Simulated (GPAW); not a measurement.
Wanted: an ASE script for a GPAW 26.7.0 run.

```yaml
Task: relaxation of cell and atoms
Functional: BLYP
Dispersion: D3(BJ)
Potentials_or_basis: PAW data sets generated in the run's folder for this functional
Cutoff: 600 eV
Basis: pw
k_mesh: 11 × 11 × 11
Occupations: fermi-dirac, width 0.05 eV
Spin: no spin polarisation
Eigensolver: davidson
Maxiter: 150
Optimizer: FIRE
Fmax: 0.02 eV/Å
Max_steps: 60
Convergence: density=1e-05 forces=0.0001
```

The structure of Ge lies in POSCAR:

```
Ge
1.0
   -2.5744897190      2.5744897190      1.3974126432
    2.5744897190     -2.5744897190      1.3974126432
    2.5744897190      2.5744897190     -1.3974126432
Ge
2
Direct
    0.5000000000      0.5000000000      0.0000000000
    0.2500000000      0.7500000000      0.5000000000
```

This isn't the form of Ge at room conditions, which is diamond.

The input as run:

run.py

```python
from ase.calculators.mixing import SumCalculator
from ase.filters import FrechetCellFilter
from ase.io import read, write
from ase.optimize import FIRE
from dftd3.ase import DFTD3
from gpaw import GPAW, PW, setup_paths

setup_paths.insert(0, '.')

atoms = read('POSCAR')

calc = GPAW(mode=PW(600),
            xc='BLYP',
            kpts={'size': (11, 11, 11), 'gamma': True},
            occupations={'name': 'fermi-dirac', 'width': 0.05},
            nbands=11,
            convergence={'density': 1e-05, 'forces': 0.0001},
            eigensolver='davidson',
            maxiter=150,
            txt='gpaw.txt')
atoms.calc = SumCalculator([calc, DFTD3(method='blyp', damping='d3bj')])
opt = FIRE(FrechetCellFilter(atoms), trajectory='relax.traj', logfile='-')
done = opt.run(fmax=0.02, steps=60)
calc.write('gs.gpw')
write('result.traj', atoms)
print('Converged:', done)
print('Cell:', atoms.cell.cellpar().round(4))
print('Volume:', round(atoms.get_volume(), 4))
print(atoms.get_scaled_positions().round(5))
```

Potentials or basis: PAW data sets generated in the run's folder for this functional, pw.

Run with:

```bash
$ gpaw-setup -f BLYP Ge
$ OMP_NUM_THREADS=1 python run.py
```

It gave:

- Relaxed volume: 19.19 Å³/atom
- Relaxed cell: a = 3.947 Å, b = 3.947 Å, c = 3.947 Å, α = 97.36°, β = 97.36°, γ = 138.05°
- Space group after relaxing (to 0.05 Å): I4_1/amd (No. 141)
- Energy gained by relaxing: 5.0 meV/atom
- Ionic steps: 5
- Pressure after relaxing: -0.1 GPa
- Band gap on the k mesh: none (metal or under the smearing width)
- Dispersion energy per atom: -0.800 eV

Caveat: the real-space grid changes only in steps as the cell moves; pairwise dispersion overbinds metals, which lowers pressure and volume.

Wall time 4 min on 1 thread of Arm Neoverse N1, on a shared host, peak memory 0.28 GiB.
